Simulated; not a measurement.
Relaxed (001) slab cut from InAs (space group P6_3mc (No. 186)); the slab's formula is InAs, its outer planes In (top) and As (bottom):

```yaml
crystal:
  lattice:
    - [4.36514, 0.00000, 0.00000]
    - [-2.18257, 3.78032, 0.00000]
    - [0.00000, 0.00000, 26.65942]
  atoms:
    - { symbol: As, position: [0.33333, 0.66667, 0.27885] }
    - { symbol: In, position: [0.66667, 0.33333, 0.31284] }
    - { symbol: As, position: [0.66667, 0.33333, 0.41740] }
    - { symbol: In, position: [0.33333, 0.66667, 0.44868] }
    - { symbol: As, position: [0.33333, 0.66667, 0.55214] }
    - { symbol: In, position: [0.66667, 0.33333, 0.58351] }
    - { symbol: As, position: [0.66667, 0.33333, 0.68856] }
    - { symbol: In, position: [0.33333, 0.66667, 0.71803] }
```

Theory: DFT PBE, scalar-relativistic, plane waves, PAW. Settings: cutoff 420 eV, Γ-centred mesh 9×9×1 on the computed 8-atom cell, Gaussian smearing of 0.10 eV; no spin polarisation. A dipole correction removes the field between periodic images along c.

The potential is the smooth part; its values at the atoms depend on the PAW datasets.

Problem. How does the plane-averaged electrostatic potential energy of an electron run along c, counted from the Fermi level?

Solution.
| z (Å) | V (eV) |
| --- | --- |
| 2.67 | 5.76 |
| 2.96 | 5.76 |
| 3.26 | 5.76 |
| 3.55 | 5.76 |
| 3.85 | 5.76 |
| 4.15 | 5.75 |
| 4.44 | 5.75 |
| 4.74 | 5.74 |
| 5.04 | 5.71 |
| 5.33 | 5.66 |
| 5.63 | 5.53 |
| 5.92 | 5.24 |
| 6.22 | 4.61 |
| 6.52 | 3.12 |
| 6.81 | 0.87 |
| 7.11 | -0.13 |
| 7.41 | -1.21 |
| 7.70 | -4.31 |
| 8.00 | -6.89 |
| 8.29 | -6.36 |
| 8.59 | -4.45 |
| 8.89 | -1.90 |
| 9.18 | 1.13 |
| 9.48 | 3.00 |
| 9.78 | 3.52 |
| 10.07 | 2.99 |
| 10.37 | 0.99 |
| 10.66 | -0.67 |
| 10.96 | -1.49 |
| 11.26 | -3.93 |
| 11.55 | -7.08 |
| 11.85 | -7.72 |
| 12.14 | -5.82 |
| 12.44 | -3.34 |
| 12.74 | -0.23 |
| 13.03 | 2.06 |
| 13.33 | 2.85 |
| 13.63 | 2.55 |
| 13.92 | 0.76 |
| 14.22 | -1.05 |
| 14.51 | -1.82 |
| 14.81 | -3.97 |
| 15.11 | -7.21 |
| 15.40 | -8.29 |
| 15.70 | -6.56 |
| 16.00 | -4.17 |
| 16.29 | -1.10 |
| 16.59 | 1.40 |
| 16.88 | 2.38 |
| 17.18 | 2.31 |
| 17.48 | 0.90 |
| 17.77 | -1.25 |
| 18.07 | -2.25 |
| 18.37 | -4.05 |
| 18.66 | -7.23 |
| 18.96 | -8.89 |
| 19.25 | -7.41 |
| 19.55 | -4.83 |
| 19.85 | -1.74 |
| 20.14 | 0.91 |
| 20.44 | 2.13 |
| 20.74 | 2.72 |
| 21.03 | 3.01 |
| 21.33 | 3.16 |
| 21.62 | 3.23 |
| 21.92 | 3.27 |
| 22.22 | 3.29 |
| 22.51 | 3.30 |
| 22.81 | 3.30 |
| 23.10 | 3.30 |
| 23.40 | 3.31 |
| 23.70 | 3.31 |
| 23.99 | 3.31 |

The vacuum level lies 3.31 eV (top face) and 5.76 eV (bottom face) above the Fermi level.

The reference crystal is the wurtzite form of InAs, which isn't its usual structure.

Cost: 1 run of about 3.7 core-minutes, on Arm Neoverse V2 (shared hosts).